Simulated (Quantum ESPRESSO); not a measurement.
BeSe:

```
Se Be
1.0
     0.00000    2.53500    2.53500
     2.53500    0.00000    2.53500
     2.53500    2.53500    0.00000
Se Be
1 1
Direct
  0.75000 0.75000 0.75000
  0.00000 0.00000 0.00000
```

Base run:

* Program: Quantum ESPRESSO 7.5
* Functional: PBEsol
* Potentials or basis: GBRV 1.5 PBEsol
* Cutoff: 612 eV
* Density cutoff: 4898 eV
* k mesh: 9 × 9 × 9
* Occupations: fermi-dirac, width 0.05 eV
* Spin: no spin polarisation

Its results: band gap on the k mesh 2.46 eV, indirect (least direct gap 4.55 eV); pressure 3.1 GPa.

Task: The run is repeated on the same cell with these changes: functional from PBEsol to LDA; potentials or basis from GBRV 1.5 PBEsol to GBRV 1.5 LDA. What comes out?

Result: Band gap on the k mesh 2.46 eV, indirect (least direct gap 4.49 eV); pressure 0.7 GPa.

Caveats: the mesh misses the band edges, which the band path finds closer together; some levels on the path didn't converge (some runs).

Wall times with 2 atoms in the input: PBEsol band structure, 8.3 s; LDA band structure, 8.5 s. They ran on 2 MPI ranks of AMD EPYC 9R45 (Zen 5). The times give a sense of scale, and aren't a controlled comparison. The hosts were shared with other jobs, which can slow a run.
